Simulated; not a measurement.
**Structure relaxation of Cu3Sn**

These are results of DFT PBE, scalar-relativistic, plane waves, PAW, not measurements. Cutoff 420 eV, Γ-centred k mesh, Gaussian smearing, no spin polarisation in the final step.

A relaxed cell is given with its space group left out.

```
Cu Sn
1.0
     0.00000    3.08384    3.08384
     3.08384    0.00000    3.08384
     3.08384    3.08384    0.00000
Cu Sn
3 1
Direct
  0.50000 0.50000 0.50000
  0.75000 0.75000 0.75000
  0.25000 0.25000 0.25000
  0.00000 0.00000 0.00000
```

The zero of energy is the elements' standard structures at the same level; no fitted shifts are applied.

Question: What space group does it have?

Answer: Fm-3m (No. 225). Conventional cell: a = 6.168 Å. Around Cu on Wyckoff site b (1 atom of the primitive cell) lie 8 Cu at 2.67 Å and 6 Sn at 3.08 Å; around Cu on Wyckoff site c (2 atoms of the primitive cell) lie 4 Cu at 2.67 Å, 4 Sn at 2.67 Å and 6 Cu at 3.08 Å; around Sn lie 8 Cu at 2.67 Å and 6 Cu at 3.08 Å.

Question: What is its formation energy per atom?

Answer: 0.07 eV/atom.

Question: Is it a metal?

Answer: Yes, bands cross the Fermi level on the 14×14×14 mesh.

The final run used a 14×14×14 mesh on its 4-atom cell and 0.10 eV smearing. For metals, differences of a few meV/atom aren't resolved.

Cost: 2 runs of about 0.35 core-minutes in all, on Intel Xeon 6975P-C (Granite Rapids) (shared hosts).